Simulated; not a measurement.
Nb, bcc: geometry optimisation

Level of theory: DFT, r2SCAN, plane waves (500 eV) with PAW, scalar-relativistic. The PAW files were generated under PBE, with cores re-solved for the functional.

k-point mesh 13×13×13, Fermi-Dirac smearing 0.05 eV, starting moments 1.00 μB. Cell and atoms relax.

Starting structure:

```yaml
crystal:
  lattice:
    - [-1.65020, 1.65020, 1.65020]
    - [1.65020, -1.65020, 1.65020]
    - [1.65020, 1.65020, -1.65020]
  atoms:
    - { symbol: Nb, position: [0.00000, 0.00000, 0.00000] }
```

Task: The pressure at the start is -0.1 GPa. By how much does the volume change?

Result: From 17.98 to 17.96 Å³ per atom, -0.1 %. The final cell has a = 3.300 Å.

Task: How much energy does the relaxation gain?

Result: 0.0 meV per atom.

Path of the relaxation (the plane waves are chosen anew near the end, which can shift the energy a little):

```tsv
step	E − E(final) (meV/atom)	V (Å³/atom)	P (GPa)	max force (eV/Å)
0	0.01	17.975	-0.11	0.000
1	0.00	17.963	0.00	0.000
2	0.00	17.963	0.00	0.000
```

Task: Which magnetic state does it end in?

Result: non-magnetic.

Timing: a run of the r2SCAN relaxation behind this took 8.6 s on 4 threads (processor not recorded). The program was a development build.
